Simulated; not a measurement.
# ZnF2 (P4_2/mnm) in the unnamed code: convergence with k mesh

Aim: find how far k mesh must go before the results for ZnF2 settle, at PBE. This setting moves, with any that are tied to it; all else stays.

All numbers are computed with the unnamed code; they aren't measurements. Logs are shortened: lines on timing, memory, paths and dates and some standing lists are left out, and cuts for length are marked.

### Step 1. The structure

The structure is tetragonal, space group P4_2/mnm (No. 136). Conventional cell: a = 4.705 Å, b = 4.705 Å, c = 3.134 Å, α = 90.00°, β = 90.00°, γ = 90.00°. Zn (site symmetry mmm) is surrounded by 6 F at 2.01 to 2.05 Å. F (site symmetry m2m) is surrounded by 3 Zn at 2.01 to 2.05 Å.

### Step 2. With k mesh 2 × 2 × 3

input.yaml reads:

```yaml
crystal:
  lattice:
    - [4.7048, 0.0, 0.0]
    - [0.0, 4.7048, 0.0]
    - [0.0, 0.0, 3.1338]
  atoms:
    - { symbol: Zn, position: [0.5, 0.5, 0.5] }
    - { symbol: Zn, position: [0.0, 0.0, 0.0] }
    - { symbol: F, position: [0.8024, 0.1976, 0.5] }
    - { symbol: F, position: [0.6976, 0.6976, 0.0] }
    - { symbol: F, position: [0.1976, 0.8024, 0.5] }
    - { symbol: F, position: [0.3024, 0.3024, 0.0] }
hamiltonian:
  xc: pbe
  pseudopotentials: { kind: paw, source: jth }
kpoints:
  mp_grid: { grid: [2, 2, 3] }
scf:
  occupations: { method: cold, width: 0.05 }
output:
  forces: true
  stress: true
  eigenvalues: true
```

Potentials or basis: JTH PAW.

The run is started by

```bash
> dft run input.yaml --threads 2 --pin off --max-ram 5632MiB --backend cpu --events-out ev --progress --plain --runs-dir out
```

It took 2.2 s on 2 threads of Intel Xeon Platinum 8488C (Sapphire Rapids), shared host; peak memory 0.72 GiB.

What came out:

```yaml
Free_energy: -9871.1160 eV
Pressure: 5.7 GPa
Largest_force: 0.021 eV/Å
Band_gap_on_the_k_mesh: 3.52 eV, direct
```

### Step 3. With k mesh 3 × 3 × 4

Changes to input.yaml since step 2:

```diff
@@ -16,3 +16,3 @@
 kpoints:
-  mp_grid: { grid: [2, 2, 3] }
+  mp_grid: { grid: [3, 3, 4] }
 scf:
```

Potentials or basis: JTH PAW.

The run is started by

```bash
> dft run input.yaml --threads 2 --pin off --max-ram 5632MiB --backend cpu --events-out ev --progress --plain --runs-dir out
```

It took 2.9 s on 2 threads of Intel Xeon Platinum 8488C (Sapphire Rapids), shared host; peak memory 0.75 GiB.

What came out:

```yaml
Free_energy: -9871.1337 eV
Pressure: 5.7 GPa
Largest_force: 0.018 eV/Å
Band_gap_on_the_k_mesh: 3.52 eV, direct
```

### Step 4. With k mesh 3 × 3 × 5

Changes to input.yaml since step 3:

```diff
@@ -16,3 +16,3 @@
 kpoints:
-  mp_grid: { grid: [3, 3, 4] }
+  mp_grid: { grid: [3, 3, 5] }
 scf:
```

The run is started by

```bash
> dft run input.yaml --threads 2 --pin off --max-ram 5632MiB --backend cpu --events-out ev --progress --plain --runs-dir out
```

Wall time 2.9 s (2 threads of Intel Xeon Platinum 8488C (Sapphire Rapids), shared host); peak memory 0.77 GiB.

What came out:

```
Free energy            : -9871.1348 eV
Pressure               : 5.7 GPa
Largest force          : 0.019 eV/Å
Band gap on the k mesh : 3.52 eV, direct
```

### Step 5. With k mesh 4 × 4 × 6

Changes to input.yaml since step 4:

```diff
@@ -16,3 +16,3 @@
 kpoints:
-  mp_grid: { grid: [3, 3, 5] }
+  mp_grid: { grid: [4, 4, 6] }
 scf:
```

The run is started by

```bash
> dft run input.yaml --threads 2 --pin off --max-ram 5632MiB --backend cpu --events-out ev --progress --plain --runs-dir out
```

Run time: 6.3 s. Hardware: 2 threads of Intel Xeon Platinum 8488C (Sapphire Rapids), shared host; peak memory 0.86 GiB.

What came out:

```yaml
Free_energy: -9871.1352 eV
Pressure: 5.7 GPa
Largest_force: 0.019 eV/Å
Band_gap_on_the_k_mesh: 3.52 eV, direct
```

### Step 6. With k mesh 5 × 5 × 8

Changes to input.yaml since step 5:

```diff
@@ -16,3 +16,3 @@
 kpoints:
-  mp_grid: { grid: [4, 4, 6] }
+  mp_grid: { grid: [5, 5, 8] }
 scf:
```

Potentials or basis: JTH PAW.

The run is started by

```bash
> dft run input.yaml --threads 2 --pin off --max-ram 5632MiB --backend cpu --events-out ev --progress --plain --runs-dir out
```

Wall time 7.7 s (2 threads of Intel Xeon Platinum 8488C (Sapphire Rapids), shared host); peak memory 0.92 GiB.

The run converged. Its results:

```yaml
Free_energy: -9871.1353 eV
Pressure: 5.7 GPa
Largest_force: 0.019 eV/Å
Band_gap_on_the_k_mesh: 3.52 eV, direct
```

### Step 7. With k mesh 7 × 7 × 10

Changes to input.yaml since step 6:

```diff
@@ -16,3 +16,3 @@
 kpoints:
-  mp_grid: { grid: [5, 5, 8] }
+  mp_grid: { grid: [7, 7, 10] }
 scf:
```

The run is started by

```bash
> dft run input.yaml --threads 2 --pin off --max-ram 5632MiB --backend cpu --events-out ev --progress --plain --runs-dir out
```

Run time: 15 s. Hardware: 2 threads of Intel Xeon Platinum 8488C (Sapphire Rapids), shared host; peak memory 1.1 GiB.

It converged, with:

```
Free energy            : -9871.1353 eV
Pressure               : 5.7 GPa
Largest force          : 0.019 eV/Å
Band gap on the k mesh : 3.52 eV, direct
```

### Step 8. With k mesh 8 × 8 × 12

Changes to input.yaml since step 7:

```diff
@@ -16,3 +16,3 @@
 kpoints:
-  mp_grid: { grid: [7, 7, 10] }
+  mp_grid: { grid: [8, 8, 12] }
 scf:
```

The run is started by

```bash
> dft run input.yaml --threads 2 --pin off --max-ram 5632MiB --backend cpu --events-out ev --progress --plain --runs-dir out
```

Wall time 25 s (2 threads of Intel Xeon Platinum 8488C (Sapphire Rapids), shared host); peak memory 1.5 GiB.

Results (log left out):

```
Free energy            : -9871.1353 eV
Pressure               : 5.7 GPa
Largest force          : 0.019 eV/Å
Band gap on the k mesh : 3.52 eV, direct
```

### Step 9. With k mesh 9 × 9 × 14

Changes to input.yaml since step 8:

```diff
@@ -16,3 +16,3 @@
 kpoints:
-  mp_grid: { grid: [8, 8, 12] }
+  mp_grid: { grid: [9, 9, 14] }
 scf:
```

Potentials or basis: JTH PAW.

The run is started by

```bash
> dft run input.yaml --threads 2 --pin off --max-ram 5632MiB --backend cpu --events-out ev --progress --plain --runs-dir out
```

The log of the run:

```text
Warning: the checks of this Zn dataset prove no rule for summing its radial tables, as where they were carried onto another mesh than they were made on, and Gregory's rule is taken, under which a leading mesh point left out moves its sums only by what lay on the interval it spanned. That does not make them correct, and they differ from Quantum ESPRESSO's on this file; a re-export a fraction of a mesh step off can move them. hamiltonian.pseudopotentials.radial_quadrature: simpson_from_first_knot sums it by `pw.x`'s rule; on a PAW file no value gives `pw.x`'s numbers. What more to know: hamiltonian.pseudopotentials.radial_quadrature, in the input reference
Warning: the checks of this F dataset prove no rule for summing its radial tables, as where they were carried onto another mesh than they were made on, and Gregory's rule is taken, under which a leading mesh point left out moves its sums only by what lay on the interval it spanned. That does not make them correct, and they differ from Quantum ESPRESSO's on this file; a re-export a fraction of a mesh step off can move them. hamiltonian.pseudopotentials.radial_quadrature: simpson_from_first_knot sums it by `pw.x`'s rule; on a PAW file no value gives `pw.x`'s numbers. What more to know: hamiltonian.pseudopotentials.radial_quadrature, in the input reference
Warning: RAYON_NUM_THREADS=2 ignored (pool sized by the plan → 2); use --threads N
Engine: dft, x86_64-unknown-linux-gnu
Pseudopotentials: kind: paw
Pseudopotential: Zn, paw, valence charge 12, recommended cutoff 1080 eV (normal), Zn.paw
Pseudopotential: F, paw, valence charge 7, recommended cutoff 1500 eV (normal), F.paw
Functional definition: PBE
  parameter kappa = 0.804
  parameter beta = 0.06672455060314922
  exchange = pbe_x(kappa = kappa, mu = beta*pi^2/3)
  correlation = pbe_c(beta = beta)
Crystal: 6 atoms, lattice volume = 69.367 Å³
Basis set: ecut = 1500 eV, 9123 PW (Γ), exchange–correlation on 150×150×100 points (8 copies of the dense FFT grid, shifted against one another)
Bands: 32, of which v1, the nominal top of the filled ones, is band 26 counted from 1 (25 counted from 0)
Symmetry: 16 space group operations
Space group: P42/mnm (ITA 136), of the structure as read, at distance tolerance 4.1e-5 Å
k-points: 120 of 1134
Non-local potential: Zn, projectors of the file, l = 0: 2, l = 1: 2, l = 2: 2
Non-local potential: F, projectors of the file, l = 0: 2, l = 1: 2
PAW form: soft (Blöchl's): semilocal exchange-correlation on the pseudo side does not see the compensation charge
PAW one-centre angular grid: Zn, 590 points (default); XC on 64 Gauss nodes
PAW one-centre angular grid: F, 110 points (default); XC on 64 Gauss nodes
Initial density: superposition of atomic densities (chi_scale 0.1, normalization cell, long waves kept (reshape's long-wave potential 0.03 eV rms))
Initial wavefunctions: pseudopotential atomic-orbital guess
Functional: x = pbe(κ = 0.804, μ = 0.2195149727645171), c = pbe(β = 0.06672455060314922)
SCF iter   1: F=—  HF=-9876.320395 eV  |F-HF|=—  |Δ(HF+E_count)|=         —  Δρ=1.50e-1  dr2=1.22e1  ethr=3.10e-3  ⟨swp⟩=10.9  Hψ=28302  notcnv=0  defer=3
preconditioner: auto → Resta (q_TF=auto, 2.600 Å⁻¹)  ε∞=4.4  [insulator: Δε(μ)=2.797 eV  Ē_g=17.458 eV  σ=0.050 eV  W_gap=1.00  n_scr=18 (ndim 8)  ℏωp=32.2 eV  f_vac=0.067  D(μ)=0.00/eV (n_scr^D=0)  ε∞_Penn≈4.4]
SCF iter   2: F=—  HF=-9871.705923 eV  |F-HF|=—  |Δ(HF+E_count)|=    4.61e0  S|Δr|=    0.00e0  Δρ=3.34e-2  dr2=6.34e-1  ethr=3.10e-3  ⟨swp⟩=6.4  Hψ=11145  notcnv=0  defer=213
SCF iter   3: F=—  HF=-9871.357066 eV  |F-HF|=—  |Δ(HF+E_count)|=   3.49e-1  S|Δr|=    0.00e0  Δρ=2.36e-2  dr2=4.62e-1  ethr=1.22e-3  ⟨swp⟩=4.9  Hψ=8605  notcnv=0  defer=120
automatic band count: iteration 3 solves 31 bands in place of 32: the levels show a gap, and the empty bands left out lie too high to hold charge; the band table lists the bands solved (type scf.n_extra_bands for more)
SCF iter   4: F=—  HF=-9871.152415 eV  |F-HF|=—  |Δ(HF+E_count)|=   2.05e-1  S|Δr|=    0.00e0  Δρ=6.76e-3  dr2=3.47e-2  ethr=8.89e-4  ⟨swp⟩=4.7  Hψ=7442  notcnv=0
automatic band count: iteration 4 solves 30 bands in place of 31: the levels show a gap, and the empty bands left out lie too high to hold charge; the band table lists the bands solved (type scf.n_extra_bands for more)
SCF iter   5: F=—  HF=-9871.133551 eV  |F-HF|=—  |Δ(HF+E_count)|=   1.89e-2  S|Δr|=    0.00e0  Δρ=1.70e-3  dr2=3.28e-3  ethr=6.68e-5  ⟨swp⟩=4.5  Hψ=8468  notcnv=0
SCF iter   6: F=—  HF=-9871.135108 eV  |F-HF|=—  |Δ(HF+E_count)|=   1.56e-3  S|Δr|=    0.00e0  Δρ=5.05e-4  dr2=2.84e-4  ethr=6.30e-6  ⟨swp⟩=3.6  Hψ=9840  notcnv=0
SCF iter   7: F=—  HF=-9871.135309 eV  |F-HF|=—  |Δ(HF+E_count)|=   2.01e-4  S|Δr|=    0.00e0  Δρ=1.17e-4  dr2=9.79e-6  ethr=5.46e-7  ⟨swp⟩=2.0  Hψ=6661  notcnv=0
SCF iter   8: F=—  HF=-9871.135262 eV  |F-HF|=—  |Δ(HF+E_count)|=   4.74e-5  S|Δr|=    0.00e0  Δρ=3.17e-5  dr2=5.30e-7  ethr=1.88e-8  ⟨swp⟩=3.0  Hψ=8300  notcnv=0
SCF iter   9: F=-9871.135262 eV  HF=-9871.135262 eV  |F-HF|=2.85e-8  |Δ(HF+E_count)|=   6.22e-7  S|Δr|=    0.00e0  Δρ=4.36e-6  dr2=1.52e-8  ethr=1.92e-10  ⟨swp⟩=12.0  Hψ=25269  notcnv=0
SCF 1 converged in 9 iterations: F = -9871.135262 eV  dr2 = 1.52e-8
SCF converged after 9 iterations
Stability not checked: this state was not tested for a lower state beside it, because cold or Methfessel-Paxton smearing, or corrected tetrahedra, fill the levels in a way that the test cannot read (fill_not_monotonic; see scf.lower_state_search)
Free energy (F): -9871.135262 eV
Harris-Foulkes:  -9871.135262 eV  (|F-HF|=2.85e-8)
Internal energy: -9871.135262 eV  (E = F + TS)
E sigma→0 (E₀):  -9871.135262 eV
Fermi energy:    6.309064 eV
Step filling:    the computed levels leave a gap of 3.5201 eV = 70.4 smearing widths at the electron count; against every level under it full and every level over it empty, smearing changes F+E_penalty+E_count by +0.00e0 meV and its σ→0 estimate by +0.00e0 meV
--- Per-component energies (eV) ---
  E_band       = -63.314123
  E_kinetic    = 1408.141247
  E_local      = -5834.732532  (includes V_loc(G=0)·N_el)
  E_nonlocal   = 1256.029307
  E_hartree    = 1754.273350
  E_xc         = -459.890273
  E_vxc        = -589.122446  (∫ρ·V_xc dr)
  E_paw        = -4004.998607  (= ΣΔE_a)
  E_vpaw       = 187.821507  (= ΣTr[D̂ρ^β])
  E_aug_tail   = 0.000116  (compensation charges beyond the density's cutoff)
  E_ewald      = -3989.957871
  E_smearing   = -0.000000  (= −TS)
  E_closure    = -0.000000  (closes the sum)
  Σ components = -9871.135262   (vs F -9871.135262, Δ=0.00e0)
--- Forces (eV/Å), atoms counted from 1 ---
  atom   1  Zn    -0.00000000    -0.00000000    -0.00000000
  atom   2  Zn     0.00000000    -0.00000000    -0.00000000
  atom   3  F      0.01335109    -0.01335109     0.00000000
  atom   4  F     -0.01335109    -0.01335109    -0.00000000
  atom   5  F     -0.01335109     0.01335109    -0.00000000
  atom   6  F      0.01335109     0.01335109     0.00000000
  max |Σ_I F_I| component: 3.47e-18 eV/Å
--- Stress (GPa, compression-positive) ---
        5.510899       0.000000       0.000000
        0.000000       5.510899       0.000000
        0.000000       0.000000       6.051634
  P = ⅓ Tr σ = 5.6911 GPa (56.911 kbar)
--- Band table (eV; the first three rows and the last of 120) ---
  k-point 0: bands = ["-17.3554", "-16.5902", "-16.5902", "-16.5419", "-1.7236", "-0.8611", "-0.0726", "-0.0726", "-0.0288", "1.1208", "1.1208", "1.2787", "1.3857", "1.4633", "1.5041", "1.5041", "1.5469", "1.9738", "2.4738", "2.8626", "2.9741", "2.9741", "3.3346", "4.1367", "4.1367", "4.5137", "8.0337", "13.8948", "14.1946", "14.1946"]
  k-point 1: bands = ["-17.3384", "-16.5878", "-16.5878", "-16.5441", "-1.6823", "-0.8441", "-0.0862", "-0.0862", "0.0011", "1.0968", "1.1662", "1.1662", "1.3565", "1.4637", "1.4749", "1.4749", "1.5490", "2.1113", "2.3688", "2.8575", "2.9822", "2.9822", "3.3109", "4.0703", "4.0703", "4.4757", "8.2192", "13.9244", "14.3383", "14.3383"]
  k-point 2: bands = ["-17.2891", "-16.5811", "-16.5811", "-16.5517", "-1.5621", "-0.7965", "-0.1114", "-0.1114", "0.0890", "0.7519", "1.2445", "1.2782", "1.2782", "1.3941", "1.3941", "1.4623", "1.5456", "2.1356", "2.3454", "2.8431", "2.9994", "2.9994", "3.2429", "3.8989", "3.8989", "4.3597", "8.7223", "13.9941", "14.7426", "14.7426"]
  k-point 119: bands = ["-16.7544", "-16.7505", "-16.5808", "-16.5767", "-0.9791", "-0.9557", "-0.2455", "-0.1825", "0.0199", "0.1263", "0.3946", "0.4145", "1.2489", "1.2579", "1.6109", "1.6116", "1.9100", "1.9340", "2.9392", "3.0078", "3.0112", "3.0185", "3.0897", "3.2393", "3.7101", "3.9076", "12.6168", "12.6663", "15.8019", "16.1264"]
```

Wall time 29 s (2 threads of Intel Xeon Platinum 8488C (Sapphire Rapids), shared host); peak memory 1.6 GiB.

Results:

| Item | Value |
| --- | --- |
| Free energy | -9871.1353 eV |
| Pressure | 5.7 GPa |
| Largest force | 0.019 eV/Å |
| Band gap on the k mesh | 3.52 eV, direct |

### Step 10. Result

```tsv
k mesh	energy less the tightest run, at zero smearing (meV/atom)	largest force (eV/Å)	SCF cycles	CPU time (s)	peak memory (GiB)
2 × 2 × 3	3.21	0.021	9	4.2	0.72
3 × 3 × 4	0.25	0.018	9	5.6	0.75
3 × 3 × 5	0.08	0.019	9	5.5	0.77
4 × 4 × 6	0.01	0.019	9	12	0.86
5 × 5 × 8	0.00	0.019	9	15	0.92
7 × 7 × 10	0.00	0.019	9	29	1.1
8 × 8 × 12	0.00	0.019	9	49	1.5
9 × 9 × 14	0.00	0.019	9	57	1.6
```

Against the tightest run, the energy stays within 1 meV/atom from 3 × 3 × 4 on; the largest force stays within 0.005 eV/Å from 2 × 2 × 3 on. Meshes of other sizes hit other points, so gaps and Fermi surfaces needn't settle smoothly. The tightest run that finished is the yardstick and may itself not be fully converged.

Caveats: odd divisions of the mesh miss points on the zone boundary, where band edges often lie, so the gap on the mesh can be too wide.
